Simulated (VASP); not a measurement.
Write the native input for VASP 6.6.1 that does the following.

```yaml
Task: single point
Functional: PBE
Potentials_or_basis: VASP PAW PBE potentials, release 64 (Ni, Ti_sv)
Cutoff: 520 eV
k_mesh: 9 × 9 × 9
Occupations: fermi-dirac, width 0.05 eV
Spin: collinear spin, typed start
Starting_moments: "[1.0, 1.0] μB"
Dipole_correction: no
Further_INCAR_settings: ALGO = Normal; EDIFF = 1e-06; NBANDS = 22
```

The structure of TiNi lies in POSCAR:

```
TiNi
1.0
    2.9476819075      0.0000000000      0.0000000000
    0.0000000000      2.9476819075      0.0000000000
    0.0000000000      0.0000000000      2.9476819075
Ni Ti
1 1
Direct
    0.0000000000      0.0000000000      0.0000000000
    0.5000000000      0.5000000000      0.5000000000
```

The cell comes from a database or a generator and needn't be the stable form of this composition.

The cell isn't the ideal one: volume scaled by 0.96.

One way to write it, as run:

INCAR

```
PREC = Accurate ; ENCUT = 520
EDIFF = 1E-6 ; ISMEAR = -1
SIGMA = 0.05 ; LREAL = F
LASPH = T ; NELM = 150
ALGO = Normal ; ISIF = 2
LWAVE = F ; LCHARG = F
ISPIN = 2 ; MAGMOM = 1 1
LORBIT = 11 ; LMAXMIX = 4
GGA = PE ; NBANDS = 22
```

KPOINTS

```
Automatic mesh
0
Gamma
  9 9 9
```

Potentials or basis: VASP PAW PBE potentials, release 64 (Ni, Ti_sv).

Launch:

```sh
$ cat potpaw_PBE.64/Ni/POTCAR potpaw_PBE.64/Ti_sv/POTCAR > POTCAR
$ mpirun -np 1 vasp_std > vasp.out
```

It gave:

```json
{
 "Pressure": "11.1 GPa",
 "Band gap on the k mesh": "none (metal or under the smearing width)",
 "Net moment": "0.00 μB per cell",
 "Valence electrons inside the program's atomic spheres": "Ni 9.45; Ti 10.32"
}
```

It took 76 s on 1 thread of AMD EPYC 7571 (shared host), peak memory 0.14 GiB.
